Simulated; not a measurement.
**How NbPd₃ stores the work of compression**

All numbers below come from DFT PBEsol, scalar-relativistic, plane waves, PAW. Settings: 420 eV cutoff, 16×16×16 k-mesh, Gaussian smearing of 0.10 eV, no spin polarisation.

Reference structure (relaxed):

```xyz
4
Lattice="-1.9387 1.9387 3.9830 1.9387 -1.9387 3.9830 1.9387 1.9387 -3.9830" Properties=species:S:1:pos:R:3 pbc="T T T"
Nb    0.0000    0.0000    0.0000
Pd    0.0000    1.9387    1.9915
Pd    1.9387    0.0000    1.9915
Pd    0.0000    0.0000    3.9830
```

Cell and atoms were relaxed at each target pressure within the start's symmetry (I4/mmm), at zero temperature; other phases can be more stable under pressure. H = E + PV with P the target; E is the free energy at the smearing used, whose derivative the pressure is, per atom and counted from zero pressure.

```tsv
P (GPa)	V (Å³/atom)	E − E0 (meV)	H − H0 (meV)
0	14.971	0.0	0.0
1	14.906	0.2	93.2
4	14.716	3.1	370.6
12	14.283	24.5	1094.3
25	13.704	90.4	2228.8
50	12.867	282.8	4298.1
90	11.928	685.4	7385.7
```

**Question.** Thermodynamics gives dH/dP = V along a relaxed path. Integrate V over P by the trapezoid rule and compare with the computed enthalpies.

**Answer.** With 1 eV/Å³ = 160.22 GPa, each step adds the mean volume times ΔP / 160.22:
```tsv
P (GPa)	∫V dP (meV)	H − H0 (meV)	difference (meV)
1	93.2	93.2	0.0
4	370.6	370.6	0.0
12	1094.6	1094.3	0.3
25	2230.0	2228.8	1.2
50	4303.1	4298.1	4.9
90	7398.1	7385.7	12.5
```

V(P) curves upward, so the trapezoid rule runs high; integrating a smooth curve through the same points (P as a polynomial of degree 4 in ln V) puts that excess at about 12.3 meV at 90 GPa, against the 12.5 meV found.

**Question.** At 90 GPa, how much of the enthalpy change is stored energy and how much is the PV term?

**Answer.** E rises by 685 meV/atom and PV is 90 × 11.928 / 160.22 = 6700 meV/atom, so PV makes 91 % of ΔH. So between rival structures at high pressure a small difference in volume can outweigh the difference in energy: 1 % of this volume is worth 67.0 meV/atom at this pressure.

**Question.** What bulk modulus do the lowest pressures give?

**Answer.** From the pressures that the runs reached, -1.02 GPa (15.037 Å³) and 0.98 GPa (14.906 Å³), B = −ΔP/Δln V = 2.00 / 0.0088 = 227 GPa, a mean over that range.

Time and hardware: 8 of the runs behind this (inputs of 4 atoms) needed 59 s to 2.4 min of wall time each (median 1.8 min), on one thread of Arm Neoverse V2 or Intel Xeon Platinum 8488C (Sapphire Rapids). Among them: PBEsol cell relaxation, 2.4 min. Launch command of the longest: `dft run input.yaml --threads 1 --pin off --max-ram 3072MiB --backend cpu --events-out ev --progress --plain --runs-dir out`. The hosts were shared, and the program was a development build.
